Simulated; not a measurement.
# Step by step: SnSb, 30 steps of 1.5 fs from 500 K

Method: DFT, PBE, all-electron LAPW, scalar-relativistic.

Command: `dft run input.yaml --threads 2 --pin off --max-ram 4096MiB --backend cpu --events-out ev --progress --plain --runs-dir out` The run took 16 min on 2 threads of Arm Neoverse V1, with other jobs on the host, peak memory 0.67 GiB.

```yaml
crystal:
  lattice:
    - [4.3068293638, 2.4865490926, 7.1474947896]
    - [-2.1534146819, 1.2432745463, 3.5737473948]
    - [0.0, -2.4865490925, 3.5737473948]
  atoms:
    - { symbol: Sn, position: [0.0, 0.0, 0.0] }
    - { symbol: Sn, position: [0.5, 0.0, 0.0] }
    - { symbol: Sb, position: [0.25, 0.5, 0.5] }
    - { symbol: Sb, position: [0.75, 0.5, 0.5] }
kpoints:
  mp_grid: { grid: [3, 5, 5] }
scf:
  occupations: { method: fermi_dirac, width: 0.08 }
hamiltonian:
  xc: pbe
  pseudopotentials: { kind: all_electron, lapw: { basis_error: 0.001 } }
output:
  forces: true
  stress: true
md:
  timestep: 1.5
  n_steps: 30
  ensemble: nve
  temperature: 500
  initial_velocities: maxwell_boltzmann
  seed: 299626
```

Spin–orbit coupling is left out, though it moves levels of the heavy atoms by tenths of an eV or more.

The cell comes from COD entry 9013158, which wasn't checked; take it as a given geometry. It is an old determination, and later ones may differ.

Each frame lists Cartesian positions (Å) and forces (eV/Å). Free energies count from the first step, -688915.2391 eV.

Step 0 (t = 0.0 fs): E = 0.0 meV, T = 500 K, conserved energy 0.0 meV

```
Sn    0.0000    0.0000    0.0000     0.000   0.000   0.000
Sn    2.1534    1.2433    3.5737     0.000   0.000   0.000
Sb    0.0000    0.0000    5.3606     0.000   0.000   0.000
Sb    2.1534    1.2433    8.9344     0.000   0.000   0.000
```

Step 1 (t = 1.5 fs): E = +0.1 meV, T = 500 K, conserved energy 0.0 meV

```
Sn    0.0000    0.0017    0.0018    -0.006  -0.010  -0.006
Sn    2.1491    1.2444    3.5758     0.021  -0.003  -0.004
Sb    0.0044   -0.0035    5.3585    -0.020   0.016   0.006
Sb    2.1532    1.2440    8.9327     0.005  -0.003   0.004
```

Step 2 (t = 3.0 fs): E = +0.6 meV, T = 498 K, conserved energy 0.0 meV

```
Sn    0.0000    0.0034    0.0036    -0.012  -0.020  -0.013
Sn    2.1449    1.2456    3.5778     0.043  -0.005  -0.007
Sb    0.0089   -0.0071    5.3564    -0.040   0.031   0.011
Sb    2.1529    1.2448    8.9311     0.009  -0.007   0.008
```

Step 3 (t = 4.5 fs): E = +1.3 meV, T = 497 K, conserved energy 0.0 meV

```
Sn    0.0000    0.0050    0.0054    -0.018  -0.030  -0.019
Sn    2.1406    1.2467    3.5799     0.064  -0.007  -0.011
Sb    0.0133   -0.0106    5.3543    -0.061   0.047   0.017
Sb    2.1526    1.2456    8.9294     0.014  -0.010   0.012
```

Step 4 (t = 6.0 fs): E = +2.4 meV, T = 494 K, conserved energy 0.0 meV

```
Sn    0.0000    0.0067    0.0072    -0.024  -0.040  -0.026
Sn    2.1363    1.2479    3.5819     0.086  -0.009  -0.014
Sb    0.0177   -0.0141    5.3523    -0.081   0.062   0.023
Sb    2.1524    1.2463    8.9277     0.019  -0.013   0.016
```

Step 5 (t = 7.5 fs): E = +3.7 meV, T = 490 K, conserved energy 0.0 meV

```
Sn    0.0000    0.0084    0.0090    -0.030  -0.051  -0.033
Sn    2.1321    1.2490    3.5839     0.109  -0.010  -0.016
Sb    0.0221   -0.0176    5.3502    -0.102   0.078   0.029
Sb    2.1521    1.2471    8.9261     0.024  -0.017   0.020
```

Step 6 (t = 9.0 fs): E = +5.3 meV, T = 486 K, conserved energy 0.0 meV

```
Sn    0.0000    0.0100    0.0108    -0.036  -0.062  -0.040
Sn    2.1279    1.2502    3.5860     0.131  -0.012  -0.019
Sb    0.0265   -0.0211    5.3481    -0.123   0.093   0.036
Sb    2.1519    1.2479    8.9244     0.028  -0.020   0.024
```

Step 7 (t = 10.5 fs): E = +7.3 meV, T = 481 K, conserved energy 0.0 meV

```
Sn   -0.0001    0.0117    0.0126    -0.042  -0.073  -0.048
Sn    2.1237    1.2513    3.5880     0.154  -0.013  -0.021
Sb    0.0309   -0.0246    5.3460    -0.145   0.109   0.042
Sb    2.1516    1.2486    8.9228     0.033  -0.023   0.027
```

Step 8 (t = 12.0 fs): E = +9.5 meV, T = 476 K, conserved energy 0.0 meV

```
Sn   -0.0001    0.0133    0.0143    -0.048  -0.085  -0.055
Sn    2.1195    1.2524    3.5900     0.176  -0.013  -0.024
Sb    0.0352   -0.0280    5.3440    -0.166   0.124   0.049
Sb    2.1514    1.2494    8.9212     0.038  -0.026   0.030
```

Step 9 (t = 13.5 fs): E = +12.0 meV, T = 469 K, conserved energy 0.0 meV

```
Sn   -0.0001    0.0149    0.0161    -0.054  -0.096  -0.063
Sn    2.1153    1.2536    3.5921     0.199  -0.014  -0.026
Sb    0.0395   -0.0314    5.3419    -0.188   0.139   0.055
Sb    2.1512    1.2501    8.9195     0.043  -0.028   0.034
```

Step 10 (t = 15.0 fs): E = +14.7 meV, T = 462 K, conserved energy 0.0 meV

```
Sn   -0.0002    0.0165    0.0178    -0.060  -0.108  -0.071
Sn    2.1112    1.2547    3.5941     0.222  -0.014  -0.027
Sb    0.0438   -0.0348    5.3399    -0.210   0.154   0.062
Sb    2.1509    1.2509    8.9179     0.047  -0.031   0.037
```

Step 11 (t = 16.5 fs): E = +17.8 meV, T = 454 K, conserved energy 0.0 meV

```
Sn   -0.0003    0.0181    0.0196    -0.065  -0.120  -0.080
Sn    2.1072    1.2558    3.5961     0.245  -0.015  -0.029
Sb    0.0480   -0.0382    5.3378    -0.232   0.169   0.069
Sb    2.1507    1.2516    8.9163     0.052  -0.034   0.040
```

Step 12 (t = 18.0 fs): E = +21.1 meV, T = 446 K, conserved energy 0.0 meV

```
Sn   -0.0003    0.0197    0.0213    -0.071  -0.132  -0.088
Sn    2.1032    1.2570    3.5981     0.268  -0.014  -0.031
Sb    0.0522   -0.0416    5.3358    -0.254   0.183   0.076
Sb    2.1505    1.2523    8.9147     0.057  -0.036   0.043
```

Step 13 (t = 19.5 fs): E = +24.6 meV, T = 437 K, conserved energy 0.0 meV

```
Sn   -0.0004    0.0212    0.0230    -0.076  -0.145  -0.097
Sn    2.0992    1.2581    3.6001     0.291  -0.014  -0.032
Sb    0.0564   -0.0449    5.3338    -0.276   0.198   0.083
Sb    2.1503    1.2531    8.9131     0.061  -0.039   0.046
```

Step 14 (t = 21.0 fs): E = +28.4 meV, T = 427 K, conserved energy 0.0 meV

```
Sn   -0.0005    0.0227    0.0247    -0.082  -0.157  -0.106
Sn    2.0953    1.2592    3.6021     0.314  -0.014  -0.034
Sb    0.0605   -0.0482    5.3318    -0.297   0.212   0.091
Sb    2.1501    1.2538    8.9115     0.065  -0.041   0.049
```

Step 15 (t = 22.5 fs): E = +32.5 meV, T = 416 K, conserved energy 0.0 meV

```
Sn   -0.0006    0.0242    0.0264    -0.087  -0.170  -0.114
Sn    2.0914    1.2603    3.6041     0.337  -0.013  -0.035
Sb    0.0645   -0.0514    5.3298    -0.319   0.226   0.098
Sb    2.1500    1.2545    8.9099     0.069  -0.043   0.051
```

Step 16 (t = 24.0 fs): E = +36.7 meV, T = 405 K, conserved energy 0.0 meV

```
Sn   -0.0008    0.0256    0.0280    -0.092  -0.182  -0.124
Sn    2.0876    1.2614    3.6061     0.359  -0.012  -0.037
Sb    0.0685   -0.0546    5.3279    -0.341   0.240   0.106
Sb    2.1498    1.2552    8.9083     0.073  -0.045   0.054
```

Step 17 (t = 25.5 fs): E = +41.2 meV, T = 394 K, conserved energy 0.0 meV

```
Sn   -0.0009    0.0271    0.0296    -0.097  -0.195  -0.133
Sn    2.0839    1.2626    3.6080     0.382  -0.011  -0.038
Sb    0.0724   -0.0578    5.3259    -0.363   0.253   0.114
Sb    2.1497    1.2559    8.9067     0.077  -0.047   0.057
```

Step 18 (t = 27.0 fs): E = +45.8 meV, T = 382 K, conserved energy 0.0 meV

```
Sn   -0.0011    0.0284    0.0312    -0.101  -0.207  -0.142
Sn    2.0802    1.2637    3.6100     0.404  -0.010  -0.039
Sb    0.0763   -0.0609    5.3240    -0.384   0.267   0.122
Sb    2.1495    1.2566    8.9052     0.081  -0.049   0.059
```

Step 19 (t = 28.5 fs): E = +50.6 meV, T = 370 K, conserved energy 0.0 meV

```
Sn   -0.0013    0.0298    0.0328    -0.106  -0.220  -0.152
Sn    2.0766    1.2648    3.6120     0.426  -0.009  -0.041
Sb    0.0801   -0.0640    5.3221    -0.405   0.280   0.130
Sb    2.1494    1.2572    8.9036     0.084  -0.051   0.062
```

Step 20 (t = 30.0 fs): E = +55.5 meV, T = 357 K, conserved energy 0.0 meV

```
Sn   -0.0015    0.0311    0.0344    -0.110  -0.233  -0.161
Sn    2.0731    1.2659    3.6139     0.448  -0.007  -0.042
Sb    0.0838   -0.0670    5.3202    -0.426   0.293   0.139
Sb    2.1493    1.2579    8.9021     0.088  -0.053   0.065
```

Step 21 (t = 31.5 fs):

```
Sn   -0.0017    0.0323    0.0359
Sn    2.0697    1.2670    3.6159
Sb    0.0875   -0.0699    5.3184
Sb    2.1492    1.2586    8.9006
```

Step 22 (t = 33.0 fs): E = +65.8 meV, T = 331 K, conserved energy 0.0 meV

```
Sn   -0.0019    0.0335    0.0374    -0.117  -0.258  -0.181
Sn    2.0664    1.2681    3.6178     0.490  -0.004  -0.046
Sb    0.0910   -0.0729    5.3166    -0.467   0.318   0.156
Sb    2.1491    1.2592    8.8991     0.094  -0.056   0.070
```

Step 23 (t = 34.5 fs): E = +71.1 meV, T = 317 K, conserved energy 0.0 meV

```
Sn   -0.0022    0.0347    0.0388    -0.121  -0.270  -0.190
Sn    2.0631    1.2692    3.6197     0.511  -0.002  -0.047
Sb    0.0945   -0.0757    5.3148    -0.487   0.330   0.165
Sb    2.1491    1.2599    8.8976     0.097  -0.057   0.073
```

Step 24 (t = 36.0 fs): E = +76.5 meV, T = 303 K, conserved energy 0.0 meV

```
Sn   -0.0025    0.0358    0.0402    -0.124  -0.282  -0.200
Sn    2.0599    1.2703    3.6217     0.531  -0.001  -0.049
Sb    0.0979   -0.0785    5.3130    -0.507   0.342   0.174
Sb    2.1490    1.2605    8.8961     0.099  -0.059   0.076
```

Step 25 (t = 37.5 fs): E = +81.9 meV, T = 289 K, conserved energy 0.0 meV

```
Sn   -0.0028    0.0369    0.0416    -0.126  -0.294  -0.210
Sn    2.0569    1.2714    3.6236     0.551   0.001  -0.051
Sb    0.1012   -0.0812    5.3113    -0.526   0.353   0.182
Sb    2.1490    1.2611    8.8946     0.102  -0.060   0.079
```

Step 26 (t = 39.0 fs): E = +87.3 meV, T = 275 K, conserved energy 0.0 meV

```
Sn   -0.0031    0.0379    0.0430    -0.129  -0.306  -0.220
Sn    2.0539    1.2725    3.6255     0.570   0.003  -0.053
Sb    0.1044   -0.0839    5.3095    -0.545   0.364   0.191
Sb    2.1490    1.2617    8.8931     0.104  -0.061   0.082
```

Step 27 (t = 40.5 fs): E = +92.8 meV, T = 261 K, conserved energy 0.0 meV

```
Sn   -0.0035    0.0388    0.0443    -0.131  -0.317  -0.229
Sn    2.0511    1.2736    3.6274     0.588   0.004  -0.056
Sb    0.1076   -0.0865    5.3079    -0.563   0.375   0.200
Sb    2.1490    1.2623    8.8917     0.106  -0.062   0.085
```

Step 28 (t = 42.0 fs): E = +98.3 meV, T = 247 K, conserved energy 0.0 meV

```
Sn   -0.0039    0.0397    0.0455    -0.133  -0.328  -0.239
Sn    2.0483    1.2748    3.6293     0.606   0.006  -0.058
Sb    0.1106   -0.0891    5.3062    -0.581   0.385   0.209
Sb    2.1491    1.2629    8.8902     0.108  -0.063   0.088
```

Step 29 (t = 43.5 fs): E = +103.7 meV, T = 233 K, conserved energy 0.0 meV

```
Sn   -0.0043    0.0406    0.0467    -0.134  -0.339  -0.248
Sn    2.0457    1.2759    3.6311     0.623   0.007  -0.061
Sb    0.1135   -0.0915    5.3046    -0.598   0.395   0.218
Sb    2.1491    1.2635    8.8888     0.109  -0.064   0.091
```

Step 30 (t = 45.0 fs): E = +109.1 meV, T = 219 K, conserved energy 0.0 meV

```
Sn   -0.0047    0.0414    0.0479    -0.136  -0.349  -0.258
Sn    2.0432    1.2770    3.6330     0.640   0.009  -0.064
Sb    0.1163   -0.0939    5.3031    -0.614   0.405   0.227
Sb    2.1492    1.2640    8.8874     0.110  -0.065   0.094
```

Q: Give the energy and forces of step 21.

A: E = +60.6 meV, T = 344 K, conserved energy 0.0 meV
```
Sn   -0.0017    0.0323    0.0359    -0.114  -0.245  -0.171
Sn    2.0697    1.2670    3.6159     0.469  -0.006  -0.044
Sb    0.0875   -0.0699    5.3184    -0.447   0.306   0.147
Sb    2.1492    1.2586    8.9006     0.091  -0.055   0.067
```

Q: What is the mean temperature over the last 16 frames?

A: 321 K; so short a run of so small a cell isn't equilibrated.
